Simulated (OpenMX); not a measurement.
# NbIr (P4/mmm) in OpenMX: settings compared

The runs below take NbIr through single point, with PBE, PBE+D3, PBE+D3(BJ), PBE+D4.

Program: OpenMX 3.8.5. These are calculated values, not measurements. Logs are shortened: lines on timing, memory, paths and dates and some standing lists are left out, and cuts for length are marked.

## 1. Starting point

The structure is tetragonal, space group P4/mmm (No. 123). Conventional cell: a = 2.850 Å, b = 2.850 Å, c = 3.861 Å, α = 90.00°, β = 90.00°, γ = 90.00°. Ir (site symmetry 4/mmm) has 8 Nb at 2.79 Å and 4 Ir at 2.85 Å as nearest neighbours. Nb (site symmetry 4/mmm) has 8 Ir at 2.79 Å and 4 Nb at 2.85 Å as nearest neighbours.

## 2. Single point, PBE

File run.py:

```python
from ase.io import read
from ase.calculators.openmx import OpenMX

atoms = read('NbIr.cif')

def calculator():
    omx = OpenMX(
        label='NbIr',
        command='openmx',
        nohup=True,
        xc='GGA-PBE',
        kpts=(7, 7, 5),
        system_currentdirectory='./',
        data_path='./DFT_DATA13',
        level_of_fileout=0,
        definition_of_atomic_species=[['Ir', 'Ir7.0-s3p2d2f1', 'Ir_PBE13'], ['Nb', 'Nb7.0-s3p2d2', 'Nb_PBE13']],
        atoms_speciesandcoordinates_unit='Ang',
        atoms_speciesandcoordinates=[['1', 'Ir', '0', '0', '0', 7.5, 7.5], ['2', 'Nb', '0', '0', '0', 6.5, 6.5]],
        scf_spinpolarization='off',
        scf_electronictemperature=580.226,
        scf_energycutoff=400.0,
        scf_maxiter=100,
        scf_eigenvaluesolver='band',
        scf_mixing_type='rmm-diisk',
        scf_init_mixing_weight=0.05,
        scf_min_mixing_weight=0.001,
        scf_max_mixing_weight=0.3,
        scf_mixing_history=25,
        scf_mixing_startpulay=8,
        scf_criterion=1e-08,
    )
    return omx

atoms.calc = calculator()
print('stress_eV_A3', atoms.get_stress().round(8).tolist())
print('forces_eV_A', atoms.get_forces().round(6).tolist())
print('energy_eV', round(atoms.get_potential_energy(), 6))
```

File NbIr.cif:

```cif
data_NbIr
_cell_length_a 2.85034744
_cell_length_b 2.85034744
_cell_length_c 3.86100000
_cell_angle_alpha 90.00000000
_cell_angle_beta 90.00000000
_cell_angle_gamma 90.00000000
_space_group_name_H-M_alt 'P1'
_space_group_name_Hall 'P 1'
_space_group_IT_number 1
loop_
_space_group_symop_operation_xyz
'x,y,z'
loop_
_atom_site_label
_atom_site_type_symbol
_atom_site_symmetry_multiplicity
_atom_site_Wyckoff_symbol
_atom_site_fract_x
_atom_site_fract_y
_atom_site_fract_z
_atom_site_occupancy
Ir1 Ir 1 a 0.0000000000 0.0000000000 0.0000000000 1
Nb1 Nb 1 a 0.5000000000 0.5000000000 0.5000000000 1
```

Potentials or basis: OpenMX 2013 PBE set, Ir7.0-s3p2d2f1, Nb7.0-s3p2d2, grid cutoff 400 Ry.

Launch:

```bash
python run.py > run.log
```

Output:

```text
Required cutoff energy (Ryd) for 3D-grids = 400.0000
      Used cutoff energy (Ryd) for 3D-grids = 416.7183, 416.7183, 375.4287
  Num. of grids of a-, b-, and c-axes = 35, 35, 45

  Num.Grid1.    35
  Num.Grid2.    35
  Num.Grid3.    45

  Cell_Volume =    211.685890094724 (Bohr^3)
  GridVol     =      0.003840106850 (Bohr^3)
  Cell vectors (bohr) of the grid cell (gtv)
    gtv_a =  0.153896446681,  0.000000000000,  0.000000000000
    gtv_b =  0.000000000000,  0.153896446681,  0.000000000000
    gtv_c =  0.000000000000,  0.000000000000,  0.162138489820
    |gtv_a| =  0.153896446681
    |gtv_b| =  0.153896446681
    |gtv_c| =  0.162138489820

***********************************************************

***********************************************************
                  SCF history at MD= 1
***********************************************************

   SCF=   1  NormRD=  1.000000000000  Uele= -29.637003674983
   SCF=   2  NormRD=  0.764864152200  Uele= -29.668699833473
   SCF=   3  NormRD=  0.647739806048  Uele= -29.736819016371
   SCF=   4  NormRD=  0.414879411692  Uele= -29.886525953579
   SCF=   5  NormRD=  0.266896832614  Uele= -29.977755978015
   SCF=   6  NormRD=  0.180017778963  Uele= -30.020592013898
   SCF=   7  NormRD=  0.120937072899  Uele= -30.048975074090
   SCF=   8  NormRD=  0.084037383732  Uele= -30.060783886163
   SCF=   9  NormRD=  0.142264821249  Uele= -30.091403137609
   SCF=  10  NormRD=  0.004315832428  Uele= -30.080749095234
   SCF=  11  NormRD=  0.001304176882  Uele= -30.079422212423
   SCF=  12  NormRD=  0.000132542092  Uele= -30.079446594018
   SCF=  13  NormRD=  0.000015757082  Uele= -30.079445594425
   SCF=  14  NormRD=  0.000001424794  Uele= -30.079443384472
   SCF=  15  NormRD=  0.000000327075  Uele= -30.079443355444
   SCF=  16  NormRD=  0.000000088241  Uele= -30.079443351983

***********************************************************
        Total energy (Hartree) at MD = 1
***********************************************************

  Uele.        -30.079443351983

  Ukin.         47.441078549965
  UH0.       -2182.176784948888
  UH1.           0.007340836942
  Una.         -50.722829632299
  Unl.          -4.484293894076
  Uxc0.        -11.588546734492
  Uxc1.        -11.588546734492
  Ucore.      2074.259533881730
  Uhub.          0.000000000000
  Ucs.           0.000000000000
  Uzs.           0.000000000000
[... 137 lines left out ...]
  s           1    0.002598117  0.002598117   0.005196233   0.000000000
   sum over m      0.002598117  0.002598117   0.005196233   0.000000000
  s           2    0.005750206  0.005750206   0.011500413   0.000000000
   sum over m      0.005750206  0.005750206   0.011500413   0.000000000
   sum over m+mul  0.359929260  0.359929260   0.719858520   0.000000000
  px          0    0.996511253  0.996511253   1.993022506   0.000000000
  py          0    0.996511254  0.996511254   1.993022509   0.000000000
  pz          0    0.997331176  0.997331176   1.994662352   0.000000000
   sum over m      2.990353683  2.990353683   5.980707366   0.000000000
  px          1    0.140834660  0.140834660   0.281669320   0.000000000
  py          1    0.140835620  0.140835620   0.281671241   0.000000000
  pz          1    0.113449372  0.113449372   0.226898744   0.000000000
   sum over m      0.395119652  0.395119652   0.790239304   0.000000000
   sum over m+mul  3.385473335  3.385473335   6.770946670   0.000000000
  d3z^2-r^2   0    0.713648901  0.713648901   1.427297803   0.000000000
  dx^2-y^2    0    0.679448578  0.679448578   1.358897156   0.000000000
  dxy         0    0.808265666  0.808265666   1.616531332   0.000000000
  dxz         0    0.763337883  0.763337883   1.526675765   0.000000000
  dyz         0    0.763338293  0.763338293   1.526676586   0.000000000
   sum over m      3.728039321  3.728039321   7.456078643   0.000000000
  d3z^2-r^2   1   -0.005379921 -0.005379921  -0.010759842   0.000000000
  dx^2-y^2    1   -0.003964065 -0.003964065  -0.007928131   0.000000000
  dxy         1    0.004635016  0.004635016   0.009270032   0.000000000
  dxz         1    0.002377659  0.002377659   0.004755318   0.000000000
  dyz         1    0.002377489  0.002377489   0.004754977   0.000000000
   sum over m      0.000046177  0.000046177   0.000092355   0.000000000
   sum over m+mul  3.728085499  3.728085499   7.456170997   0.000000000
  f5z^2-3r^2  0    0.015389498  0.015389498   0.030778996   0.000000000
  f5xz^2-xr^2 0    0.008812687  0.008812687   0.017625375   0.000000000
  f5yz^2-yr^2 0    0.008812797  0.008812797   0.017625594   0.000000000
  fzx^2-zy^2  0    0.023655609  0.023655609   0.047311218   0.000000000
  fxyz        0    0.003629956  0.003629956   0.007259913   0.000000000
  fx^3-3*xy^2 0    0.016037222  0.016037222   0.032074445   0.000000000
  f3yx^2-y^3  0    0.016037231  0.016037231   0.032074461   0.000000000
   sum over m      0.092375001  0.092375001   0.184750002   0.000000000
   sum over m+mul  0.092375001  0.092375001   0.184750002   0.000000000

    2   Nb          Up spin      Down spin     Sum           Diff
            multiple
  s           0    1.001956942  1.001956942   2.003913883   0.000000000
   sum over m      1.001956942  1.001956942   2.003913883   0.000000000
  s           1    0.298731940  0.298731940   0.597463880   0.000000000
   sum over m      0.298731940  0.298731940   0.597463880   0.000000000
  s           2    0.009813983  0.009813983   0.019627966   0.000000000
   sum over m      0.009813983  0.009813983   0.019627966   0.000000000
   sum over m+mul  1.310502865  1.310502865   2.621005729   0.000000000
  px          0    0.986378460  0.986378460   1.972756920   0.000000000
  py          0    0.986378508  0.986378508   1.972757017   0.000000000
  pz          0    0.985675309  0.985675309   1.971350618   0.000000000
   sum over m      2.958432277  2.958432277   5.916864555   0.000000000
  px          1    0.106825752  0.106825752   0.213651504   0.000000000
  py          1    0.106826390  0.106826390   0.213652780   0.000000000
  pz          1    0.142471462  0.142471462   0.284942924   0.000000000
   sum over m      0.356123604  0.356123604   0.712247207   0.000000000
   sum over m+mul  3.314555881  3.314555881   6.629111762   0.000000000
  d3z^2-r^2   0    0.303675334  0.303675334   0.607350669   0.000000000
  dx^2-y^2    0    0.428361104  0.428361104   0.856722208   0.000000000
  dxy         0    0.332792365  0.332792365   0.665584730   0.000000000
  dxz         0    0.382722582  0.382722582   0.765445163   0.000000000
  dyz         0    0.382723840  0.382723840   0.765447680   0.000000000
   sum over m      1.830275225  1.830275225   3.660550450   0.000000000
  d3z^2-r^2   1   -0.004185613 -0.004185613  -0.008371225   0.000000000
  dx^2-y^2    1    0.000021726  0.000021726   0.000043452   0.000000000
  dxy         1   -0.005130043 -0.005130043  -0.010260086   0.000000000
  dxz         1   -0.005951539 -0.005951539  -0.011903078   0.000000000
  dyz         1   -0.005951596 -0.005951596  -0.011903192   0.000000000
   sum over m     -0.021197065 -0.021197065  -0.042394130   0.000000000
   sum over m+mul  1.809078160  1.809078160   3.618156320   0.000000000

***********************************************************
       xyz-coordinates (Ang) and forces (Hartree/Bohr)
***********************************************************

<coordinates.forces
  2
    1    Ir     0.00000   0.00000   0.00000  -0.000110435447 -0.000110435399  0.000003807967
    2    Nb     1.42517   1.42517   1.93050  -0.000046087583 -0.000046087693  0.000003296831
coordinates.forces>

***********************************************************
       Fractional coordinates of the final structure
***********************************************************

     1     Ir     0.00000000000000   0.00000000000000   0.00000000000000
     2     Nb     0.50000000000000   0.50000000000000   0.50000000000000
```

NbIr.dat:

```text
System.CurrentDirectory        ./
System.Name        NbIr
DATA.PATH        ./DFT_DATA13
level.of.fileout        0
Species.Number        2
<Definition.of.Atomic.Species
    Ir  Ir7.0-s3p2d2f1  Ir_PBE13
    Nb  Nb7.0-s3p2d2  Nb_PBE13
Definition.of.Atomic.Species>

Atoms.Number        2
Atoms.SpeciesAndCoordinates.Unit        Ang
<Atoms.SpeciesAndCoordinates
    1  Ir  0.0  0.0  0.0  7.5  7.5
    2  Nb  1.4251737199999999  1.4251737199999999  1.9304999999999999  6.5  6.5
Atoms.SpeciesAndCoordinates>

Atoms.UnitVectors.Unit        Ang
<Atoms.UnitVectors
    2.85034744  0.0  0.0
    0.0  2.85034744  0.0
    0.0  0.0  3.861
Atoms.UnitVectors>

scf.Kgrid        7 7 5
scf.maxIter        100
scf.Mixing.History        25
scf.Mixing.StartPulay        8
scf.ElectronicTemperature        580.226
scf.energycutoff        400
scf.Init.Mixing.Weight        0.05
scf.Min.Mixing.Weight        0.001
scf.Max.Mixing.Weight        0.3
scf.criterion        1e-08
scf.XcType        GGA-PBE
scf.EigenvalueSolver        band
scf.Mixing.Type        rmm-diisk
scf.stress.tensor        On
```

Wall time 4.3 min (1 thread of Intel Xeon 6975P-C (Granite Rapids), shared host); peak memory 0.84 GiB.

Results:

| Quantity | Value |
| --- | --- |
| Free energy | -3778.4030 eV |
| Pressure | 11.0 GPa |
| Largest force | 0.008 eV/Å |
| Band gap on the k mesh | none (metal or under the smearing width) |
| Mulliken charges | Ir -0.13; Nb +0.13 e |

Forces in eV/Å, atoms in the order of the input:
```
Ir  -0.006 -0.006  0.000
Nb  -0.002 -0.002  0.000
```

Caveat: Mulliken charges move with the basis; the basis of atomic orbitals isn't converged, which shifts pressures, moduli and gaps. The run has no spin-orbit coupling, so splittings on Ir are missing.

[end of part 1 of 2]
